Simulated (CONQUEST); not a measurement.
# SiO2 (Cristobalite) in CONQUEST: convergence with k mesh

SiO2 (Cristobalite):

```
CELL_PARAMETERS angstrom
4.98200 0.00000 0.00000
0.00000 4.98200 0.00000
0.00000 0.00000 6.96300
ATOMIC_POSITIONS crystal
Si 0.20047 0.80042 0.25276
Si 0.70557 0.69395 0.49879
Si 0.80140 0.21169 0.75203
Si 0.29123 0.29882 0.00174
O 0.23574 0.09898 0.17414
O 0.61283 0.26899 0.93680
O 0.75964 0.90462 0.68368
O 0.39522 0.73545 0.42754
O 0.26144 0.60393 0.07523
O 0.89984 0.76348 0.32199
O 0.73317 0.39355 0.58157
O 0.11350 0.24359 0.82200
```

The cell isn't the ideal one: atoms moved at random.

- Program: CONQUEST 1.3
- Task: convergence study
- Functional: LDA
- Potentials or basis: PseudoDojo NC LDA, DZP, grid cutoff 150 Ha
- k mesh: 1 × 1 × 1
- Occupations: fermi-dirac, width 0.05 eV
- Spin: no spin polarisation

These are the settings of the first run; the series varies k mesh, with any setting tied to it.

Hardware: 1 thread of AMD EPYC 9B45 (Zen 5), on a shared host.

| k mesh | energy less the tightest run, at zero smearing (meV/atom) | pressure (GPa) | largest force (eV/Å) | gap on the mesh (eV) | SCF cycles | CPU time (s) | peak memory (GiB) |
| --- | --- | --- | --- | --- | --- | --- | --- |
| 1 × 1 × 1 | 139.86 | 2.30 | 4.575 | 5.607 | 8 | 36 | 1.6 |
| 2 × 2 × 1 | 2.87 | 1.80 | 3.828 | 5.690 | 9 | 39 | 1.6 |
| 2 × 2 × 2 | 1.43 | 1.89 | 3.834 | 5.692 | 9 | 42 | 1.6 |
| 3 × 3 × 2 | 0.05 | 1.93 | 3.826 | 5.693 | 9 | 45 | 1.6 |
| 3 × 3 × 3 | 0.06 | 1.93 | 3.826 | 5.693 | 9 | 44 | 1.6 |
| 4 × 4 × 3 | 0.00 | 1.93 | 3.826 | 5.694 | 9 | 57 | 1.6 |
| 5 × 5 × 4 | 0.00 | 1.93 | 3.826 | 5.694 | 9 | 73 | 1.6 |
| 6 × 6 × 4 | 0.00 | 1.93 | 3.826 | 5.694 | 9 | 97 | 1.6 |
| 7 × 7 × 5 | 0.00 | 1.93 | 3.826 | 5.694 | 9 | 110 | 1.6 |
| 8 × 8 × 6 | 0.00 | 1.93 | 3.826 | 5.694 | 9 | 180 | 1.6 |

Against the tightest run, the energy stays within 1 meV/atom from 3 × 3 × 2 on; the pressure stays within 0.1 GPa from 2 × 2 × 2 on; the largest force stays within 0.005 eV/Å from 3 × 3 × 2 on; the gap on the mesh stays within 0.01 eV from 2 × 2 × 1 on. Meshes of other sizes hit other points, so gaps and Fermi surfaces needn't settle smoothly. The tightest run that finished is the yardstick and may itself not be fully converged.

Caveat, for the tightest run too: the cell was measured hot, at 340 K; the basis of atomic orbitals isn't converged, which shifts pressures, moduli and gaps.
